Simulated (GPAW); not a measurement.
Runs of GPAW 26.7.0 on NiO2. Symmetry: P-3m1, No. 164, trigonal system. Conventional cell: a = 2.799 Å, b = 2.799 Å, c = 4.618 Å, α = 90.00°, β = 90.00°, γ = 120.00°. Around Ni (site symmetry -3m) lie 6 O at 1.88 Å. O (site symmetry 3m) has 3 Ni at 1.88 Å as nearest neighbours. The cell comes from a database or a generator and needn't be the stable form of this composition.

| task | level | potentials or basis | band path | band points | mesh quality | gap on the mesh (eV) | pressure (GPa) | moment (μB) | V0 of scaled cells (Å³/atom) | B0 (GPa) | largest force (eV/Å) |
| --- | --- | --- | --- | --- | --- | --- | --- | --- | --- | --- | --- |
| band structure | LDA | the program's PAW data sets (release 1.2.1) made for this functional, pw | GMKGALHA,LM,KH | 80 | not flagged | 0.86 | (c) | 0.00 | - | - | 0.73 |
| equation of state | LDA | the program's PAW data sets (release 1.2.1) made for this functional, pw | - | - | coarse | - | - | - | 9.97 | 220 | - |
| band structure | PBE | GPAW PAW data sets (gpaw-data 1.2.1), pw | GMKGALHA,LM,KH | 80 | not flagged | 1.00 | 6.9 | 0.00 | - | - | 0.26 |
| band structure | PBEsol | PAW data sets generated in the run's folder for this functional, pw | GMKGALHA,LM,KH | 80 | not flagged | 0.93 | (b) | 0.00 | - | - | 0.20 |
| band structure | r2SCAN | GPAW PAW data sets (gpaw-data 1.2.1), pw | GMKGALHA,LM,KH | 80 | not flagged | (a) | -1.6 | 0.00 | - | - | 0.14 |
| equation of state | PBEsol | PAW data sets generated in the run's folder for this functional, pw | - | - | coarse | - | - | - | 10.40 | 198 | - |

Alike in all rows: spin collinear, ferromagnetic start; cell as given; k mesh 7 × 7 × 4; cutoff (eV) 800; smearing fermi-dirac 0.05 eV.

Task: Fill in the values left out.

Result: (a) 1.43; (b) -0.9; (c) -9.4.

Caveats: some runs use coarse meshes; the stock nickel data set gives pressures a few GPa off other programs; the run has no moments, though such compounds are often magnetic (some runs); a magnetic state may lie lower (some runs); the cell was scaled at fixed shape and fractional positions, which overstates the stiffness of a crystal with free parameters, most of all of layers and chains (some runs); the PAW data sets were made with another functional, which shifts forces and pressure a little (some runs).

A k mesh can miss the band edges.

Wall-clock times with 3 atoms in the input: PBE band structure, 2.2 min; LDA band structure, 2.2 min; PBEsol band structure, 2.4 min; r2SCAN band structure, 5.9 min; LDA equation of state, 6.4 min; PBEsol equation of state, 7.1 min. They ran on one thread of Intel Xeon at 2.7 GHz. Each time covers all that its run computed. The hosts were shared with other jobs, which can slow a run.
